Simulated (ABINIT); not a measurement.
A run of ABINIT 10.8.3 (patched build):

The input run.abi:

```
# Pseudopotentials
pp_dirpath "./"
pseudos "Sn.LDA_PW-JTH.xml, S.LDA_PW-JTH.xml"

# Structure
acell 3.639 3.639 5.868 Angstrom
rprim
     1.0000000000     0.0000000000     0.0000000000
    -0.5000000000     0.8660254038     0.0000000000
     0.0000000000     0.0000000000     1.0000000000
ntypat 2
znucl 50 16
natom 3
typat 1 2 2
xred
     0.0000000000     0.0000000000     0.0000000000
     0.6666666667     0.3333333333     0.7500000000
     0.3333333333     0.6666666667     0.2500000000

# Plane-wave basis
ecut 20.0
pawecutdg 40.0

# k points
kptopt 1
ngkpt 6 6 4
nshiftk 1
shiftk 0.0 0.0 0.0

# Exchange and correlation
ixc 7

# Bands and occupations
nband 17
occopt 3
tsmear 0.05 eV

# SCF cycle
nstep 100
tolvrs 1.0e-9

# Output
iomode 3
prtwf 0
prtden 0
prteig 0
prtebands 0
prtvol 2
```

Potentials or basis: JTH PAW LDA v2.0.

The run is started by

```console
$ abinit run.abi > log 2>&1
```

Hardware: 1 thread of Arm Neoverse V1 (shared host).

Q: How long does it take, and how much memory?

A: Run time: 24 s on 1 thread of Arm Neoverse V1, with other jobs on the host, peak memory 0.11 GiB. Counts: scf iterations 10, mpi ranks 1, k points 24, bands 17, plane waves 1965.
